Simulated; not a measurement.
# B2W: do the settings matter for the field gradients?

Cell: a computed structure from the Materials Project (it need not be an observed phase).

Space group P6_3/mmc (No. 194); a = 3.0152, c = 13.9567 Å, γ = 120.00°.

| site | Wyckoff | site symmetry | x | y | z |
| --- | --- | --- | --- | --- | --- |
| B1 | 4f | 3m. | 0.3333 | 0.6667 | 0.5233 |
| B3 | 2b | -6m2 | 0.0000 | 0.0000 | 0.2500 |
| B5 | 2d | -6m2 | 0.6667 | 0.3333 | 0.2500 |
| W | 4f | 3m. | 0.3333 | 0.6667 | 0.1356 |

One atom of each set is listed.

Reference run. All values are calculated (DFT, PBE, plane waves and PAW, scalar-relativistic, 420 eV cutoff, Γ-centred 13×13×3 k-points, Fermi–Dirac smearing 0.05 eV), not measured.

Problem. The input is changed as follows: `scf.occupations.width`: 0.05 → not typed; `scf.occupations.method`: fermi_dirac → tetrahedron_uncorrected; `hamiltonian.hubbard`: not typed → {sites: [{species: W, l: d, u_eff: 3.0}], double_counting: amf}; `basis.ecutwfc`: not typed → 250 eV. What happens to V_zz (10²¹ V/m²) and η?

Solution. 

| site | V_zz reference | η reference | V_zz changed | η changed |
| --- | --- | --- | --- | --- |
| B1 | -0.72 | 0.00 | -0.65 | 0.00 |
| B3 | 0.017 | 0.00 | 0.045 | 0.00 |
| B5 | 0.16 | 0.00 | 0.20 | 0.00 |
| W | -10.60 | 0.00 | -9.68 | 0.00 |

The largest change of V_zz is on W, from -10.60 to -9.68. In per cent, |V_zz| changes by -9 on W (all sites that start above 2). SCF iterations: 7 and 9. New warnings: band table not solved further, cutoff below recommended, filled band counts differ across k points. In the changed run the cutoff of 250 eV lies below the one recommended for these PAW files, so its values aren't converged ones.

On the reference run: At this cell the principal stresses reach 5 GPa in size with PBE, which can matter for small gradients. With no gap above 0.1 eV, as in a metal, the gradients converge slowly in k; expect changes of a tenth or more on a denser mesh. Without spin–orbit coupling the gradients at and beside W can be off by some per cent, at some sites by more.

Run times: of two timed runs behind this (inputs of 12 atoms), the shorter took 15 s of wall time and the longer 23 s, on one thread of Arm Neoverse V1. Launch command: `dft run input.yaml --threads 1 --pin off --max-ram 2560MiB --backend cpu --events-out ev --progress --plain --runs-dir out`. The hosts were shared with other jobs. The program was a development build.
